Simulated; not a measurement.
## MnPt$_{3}$: a faulty run and its cure

Someone meant to compute MnPt$_{3}$ with PBEsol, plane waves and PAW and wrote this input.

```yaml
crystal:
  lattice:
    - [3.897, 0.0, 0.0]
    - [0.0, 3.897, 0.0]
    - [0.0, 0.0, 3.897]
  atoms:
    - { symbol: Mn, position: [0.0, 0.0, 0.0], spin: 4.11 }
    - { symbol: Pt, position: [0.0, 0.5, 0.5], spin: 0.16 }
    - { symbol: Pt, position: [0.5, 0.0, 0.5], spin: 0.16 }
    - { symbol: Pt, position: [0.5, 0.5, 0.0], spin: 0.16 }
basis:
  ecutwfc: 420
kpoints:
  mp_grid: { grid: [12, 12, 12] }
hamiltonian:
  xc: pbesol
scf:
  occupations: { method: gaussian, width: 0.1 }
  n_extra_bands: 0
output:
  forces: true
  stress: true
  eigenvalues: true
  populations: true
magnetization:
  spin_polarized: true
```

Command:

```bash
dft run input.yaml --threads 1 --pin off --max-ram 2560MiB --backend cpu --events-out ev --progress --plain --runs-dir out
```

From the log:

```text
Error: inconsistent input (scf.n_extra_bands): n_bands = 35 cannot host the net starting moment |Σ_I m_I| = 4.5900 μB: with N_el = 69 the majority spin channel must hold (N_el + |M|)/2 = 36.7950 electrons at no more than one per band — at least 37 bands (35 bands cap the reachable moment at 2·n_bands − N_el = 1.0000 μB); raise scf.n_extra_bands until at least 37 bands are solved (omitted, it auto-derives to 45)
```

**Question.** Name the fault and the cure.

**Answer.** The fault is too few bands for the starting moment. The majority spin channel needs (N + |M|)/2 bands for N electrons and a moment M. The cure is more bands.

Fix (which also takes the starting moments of the reference run):

```diff
 crystal:
   atoms:
-    - { symbol: Mn, position: [0.0, 0.0, 0.0], spin: 4.11 }
-    - { symbol: Pt, position: [0.0, 0.5, 0.5], spin: 0.16 }
-    - { symbol: Pt, position: [0.5, 0.0, 0.5], spin: 0.16 }
-    - { symbol: Pt, position: [0.5, 0.5, 0.0], spin: 0.16 }
+    - { symbol: Mn, position: [0.0, 0.0, 0.0], spin: 4.1 }
+    - { symbol: Pt, position: [0.0, 0.5, 0.5], spin: 0.13 }
+    - { symbol: Pt, position: [0.5, 0.0, 0.5], spin: 0.13 }
+    - { symbol: Pt, position: [0.5, 0.5, 0.0], spin: 0.13 }
 scf:
-  n_extra_bands: 0
```

Result of the mended run: no gap, site moments (μB) Mn +3.73, Pt +0.15 (×3).

The mended run took 30 s on 1 thread of Intel(R) Xeon(R) Platinum 8124M CPU @ 3.00GHz (Skylake/Cascade Lake), with other jobs on the host, peak memory 0.64 GiB.